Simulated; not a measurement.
## SnPt: the effect of functional

Crystal: SnPt.

```
Pt Sn
1.0
     4.15537    0.00000    0.00000
    -2.07769    3.59866    0.00000
     0.00000    0.00000    5.51209
Pt Sn
2 2
Cartesian
  0.0000 0.0000 2.7560
  0.0000 0.0000 0.0000
  2.0777 1.1996 4.1341
  0.0000 2.3991 1.3780
```

The cell isn't the ideal one: volume scaled by 1.04.

Alike in all runs:

| Property | Result |
| --- | --- |
| Program | unnamed code |
| Task | single point |
| Potentials or basis | all-electron LAPW, scalar-relativistic |
| Cutoff | 254 eV (chosen from the basis error) |
| Basis error allowed | 0.002 eV/atom |
| k mesh | 8 × 8 × 5 |
| Occupations | fermi-dirac, width 0.05 eV |
| Spin | no spin polarisation |

One run gave: pressure -7.0 GPa. Which functional did it use?
A. r2SCAN
B. PBEsol
C. LDA

C.

| functional | pressure (GPa) |
| --- | --- |
| LDA | -7.0 |
| PBEsol | -4.0 |
| r2SCAN | -2.2 |

Wall-clock times with 4 atoms in the input: LDA single point, 14 s; PBEsol single point, 14 s; r2SCAN single point, 16 s. They ran on 2 threads of Intel Xeon 6975P-C (Granite Rapids). This isn't a like-for-like benchmark. The hosts were shared, so the times are rough. The program was a development build.
